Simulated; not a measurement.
A 4-atom cell of Zn₂SeS (P-4m2) from a materials database, relaxed with r2SCAN in a plane-wave code. Space group P-4m2 (No. 115), tetragonal; a = 3.909 Å, c = 5.523 Å in the conventional setting, 21.10 Å³ an atom. Zn is surrounded by 2 S at 2.35 Å and 2 Se at 2.43 Å; Se is surrounded by 4 Zn at 2.43 Å; S is surrounded by 4 Zn at 2.35 Å.

The axes x, y and z are those of this cell:
```yaml
crystal:
  lattice:
    - [3.90908, 0.00000, 0.00000]
    - [0.00000, 3.90908, 0.00000]
    - [0.00000, 0.00000, 5.52265]
  atoms:
    - { symbol: Zn, position: [0.50000, 0.00000, 0.76291] }
    - { symbol: Zn, position: [0.00000, 0.50000, 0.23709] }
    - { symbol: Se, position: [0.00000, 0.00000, 0.50000] }
    - { symbol: S, position: [0.50000, 0.50000, 0.00000] }
```

Unstrained: PBE gives a direct gap of 1.616 eV at Γ. The r2SCAN gap is direct at Γ: 2.168 eV. With HSE06 the gap is 2.771 eV and direct, at Γ. Meshes: PBE 6×6×6, r2SCAN 6×6×6, HSE06 4×4×4. Strains are changes of length per length, and xy shears are angles. After each strain the atoms were relaxed again with r2SCAN within the symmetry that the strain leaves, so tilts or polar shifts that break it weren't tested; points keep the names that they have in the unstrained zone. The values are computed, spin-unpolarised, and not measurements.

(1) Estimate what isotropic +1.79 % on every length does to the gap.

(2) Apply xy shear, engineering strain (angle) +5.1 %. How far does the gap move, against the unstrained cell?

(3) For epitaxial +0.44 % in the xy plane, how far does the free direction move, and what happens to the gap?

(4) Apply uniaxial +1.61 % along x, other directions held. How far does the gap move, against the unstrained cell?

(5) Order the strained cells by their HSE06 gap, smallest first.
A. epitaxial +0.44 % in the xy plane
B. isotropic +1.79 % on every length
C. xy shear, engineering strain (angle) +5.1 %
D. uniaxial +1.61 % along x, other directions held

Results:

(1) PBE: the gap goes from 1.616 to 1.408 eV (-0.208 eV). r2SCAN: the gap goes from 2.168 to 1.951 eV (-0.217 eV). HSE06: the gap goes from 2.771 to 2.544 eV (-0.227 eV). The r2SCAN energy rises by 12.6 meV an atom.

(2) PBE: the gap goes from 1.616 to 1.527 eV (-0.089 eV); with r2SCAN the top three valence levels at Γ, grouped 2+1 from the top over 64 meV, become 1+1+1 over 183 meV. r2SCAN: the gap goes from 2.168 to 2.077 eV (-0.091 eV). HSE06: the gap goes from 2.771 to 2.679 eV (-0.092 eV). The r2SCAN energy rises by 3.4 meV an atom.

(3) The normal strain at zero normal stress is -0.50 %, 1.13 of the in-plane strain with the sign turned. PBE: the gap goes from 1.616 to 1.613 eV (-0.003 eV); with r2SCAN the top three valence levels at Γ, grouped 2+1 from the top over 64 meV, become 2+1 over 28 meV. r2SCAN: the gap goes from 2.168 to 2.165 eV (-0.003 eV). HSE06: the gap goes from 2.771 to 2.768 eV (-0.003 eV).

(4) PBE: the gap goes from 1.616 to 1.515 eV (-0.101 eV); with r2SCAN the top three valence levels at Γ, grouped 2+1 from the top over 64 meV, become 1+1+1 over 92 meV. r2SCAN: the gap goes from 2.168 to 2.062 eV (-0.106 eV). HSE06: the gap goes from 2.771 to 2.661 eV (-0.110 eV). The r2SCAN energy rises by 2.0 meV an atom.

(5) B (2.54 eV), D (2.66 eV), C (2.68 eV), A (2.77 eV).

The runs are scalar-relativistic, without spin-orbit coupling.

The meshes of the hybrids are coarse, so their gaps aren't converged to the digits shown.

The splittings at Γ are without spin-orbit coupling, which regroups them where it is of like size or larger.

Wall times with 4 atoms in the input: PBE single point (5 runs), 3.5 to 5.4 s each; r2SCAN single point (5 runs), 7.5 to 12 s each; HSE06 single point (5 runs), 41 to 55 s each. They ran on 4 threads of Arm Neoverse V2. Launch command: `dft run input.yaml --threads 4 --pin off --max-ram 4608MiB --backend cpu --events-out ev --progress --plain --runs-dir out`. The times give a sense of scale, and aren't a controlled comparison. The hosts were shared, so the times are rough. The program was a development build.
